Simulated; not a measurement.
Crystal: Ga2O3.

```
Ga O
1.0
     2.31792    1.25813    4.47427
    -2.55099    1.42870    4.54915
     0.03118   -3.00436    4.61371
Ga O
4 6
Direct
  0.35532 0.35765 0.35486
  0.14258 0.14427 0.14809
  0.64685 0.64193 0.64522
  0.85929 0.85231 0.85450
  0.55159 0.94818 0.25058
  0.24989 0.55250 0.94857
  0.94469 0.25449 0.54970
  0.44761 0.05485 0.74695
  0.74922 0.44350 0.05594
  0.05295 0.75033 0.44558
```

Base run:

```yaml
Program: an electronic-structure code
Functional: LDA
Potentials_or_basis: built-in PAW
Cutoff: "420 eV (not typed: the program's choice for these potentials)"
k_mesh: 7 × 7 × 6
Occupations: fermi-dirac, width 0.05 eV
Spin: spin-orbit coupling, no magnetisation
```

Its results: band gap on the k mesh 2.60 eV, indirect (least direct gap 2.79 eV); pressure -2.8 GPa; largest force 0.904 eV/Å.

The run is repeated on the same cell with these changes: functional from LDA to PBEsol. What comes out?

Band gap on the k mesh 2.59 eV, indirect (least direct gap 2.78 eV); pressure 4.2 GPa; largest force 0.951 eV/Å.

PBEsol binds less tightly than LDA, so the same cell stands under more pressure.

Caveats: the PAW data sets come from PBE, with cores solved anew for the run's functional, which leaves a small shift of forces and pressure.

A k mesh can miss the band edges.

Wall time of the runs with 10 atoms in the input: PBEsol band structure with spin-orbit coupling, 3.1 min; LDA band structure with spin-orbit coupling, 3.7 min. They ran on 4 threads of Arm Neoverse V2. Each time covers all that its run computed. The hosts were shared, and the program was a development build.
